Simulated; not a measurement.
Method: DFT r2SCAN, scalar-relativistic, plane waves, PAW.

Structure of AlAsO4:

```
CELL_PARAMETERS angstrom
-2.54275 2.54275 3.77825
2.54275 -2.54275 3.77825
2.54275 2.54275 -3.77825
ATOMIC_POSITIONS crystal
Al 0.00000 0.00000 0.00000
As 0.25000 0.75000 0.50000
O 0.25308 0.38465 0.38578
O 0.61535 0.00113 0.86843
O 0.99887 0.86730 0.61422
O 0.13270 0.74692 0.13157
```

Cutoff 500 eV; k points 6×6×6 on the computed 6-atom cell (Γ-centred); Gaussian smearing, width 0.02 eV; no spin polarisation.

Levels along Γ–X–P–N–Γ–M–S | S0–Γ | X–R | G–M, in eV from a zero inside the gap, sorted by energy at each point. Points in fractions of the primitive reciprocal vectors: Γ (0.000 0.000 0.000), X (0.000 0.000 0.500), P (0.250 0.250 0.250), N (0.000 0.500 0.000), M (0.500 0.500 -0.500), S (0.363 0.637 -0.363), S0 (-0.363 0.363 0.363), R (-0.226 0.226 0.500), G (0.500 0.500 -0.226).
```tsv
point	k (1/Å, with 2π)	band 18	band 19	band 20	band 21	band 22	band 23	band 24
Γ	0.000	-3.53	-3.43	-2.68	-2.68	2.68	6.60	7.21
-	0.437	-3.52	-3.17	-2.75	-2.70	3.71	6.72	7.20
X	0.874	-3.24	-3.01	-2.80	-2.76	4.74	6.83	7.24
-	1.081	-3.25	-3.03	-2.83	-2.79	4.71	6.82	7.28
P	1.289	-3.27	-3.06	-2.87	-2.82	4.67	6.81	7.31
-	1.598	-3.41	-3.16	-2.82	-2.78	4.50	6.75	7.17
N	1.907	-3.54	-3.13	-2.82	-2.75	4.32	6.68	7.12
-	2.279	-3.49	-3.31	-2.75	-2.70	3.46	6.82	7.04
Γ	2.652	-3.53	-3.43	-2.68	-2.68	2.68	6.60	7.21
-	3.067	-3.75	-3.42	-2.72	-2.72	3.72	6.67	7.35
M	3.483	-4.05	-3.51	-2.71	-2.71	5.01	6.40	7.05
-	3.652	-3.79	-3.47	-2.75	-2.72	4.98	6.46	6.98
S	3.821	-3.48	-3.37	-2.86	-2.73	4.87	6.60	6.85
S0	3.821	-3.48	-3.37	-2.86	-2.73	4.87	6.60	6.85
-	4.270	-3.42	-3.27	-2.79	-2.73	3.74	6.67	7.17
Γ	4.719	-3.53	-3.43	-2.68	-2.68	2.68	6.60	7.21
X	4.719	-3.24	-3.01	-2.80	-2.76	4.74	6.83	7.24
-	4.917	-3.25	-3.02	-2.84	-2.80	4.78	6.81	7.21
R	5.114	-3.37	-3.15	-2.84	-2.81	4.86	6.74	7.12
G	5.114	-3.37	-3.15	-2.84	-2.81	4.86	6.74	7.12
-	5.353	-3.69	-3.42	-2.76	-2.75	4.96	6.51	7.04
M	5.592	-4.05	-3.51	-2.71	-2.71	5.01	6.40	7.05
```

Cost: 1 run of about 2.6 core-minutes, on Arm Neoverse V2 (shared hosts).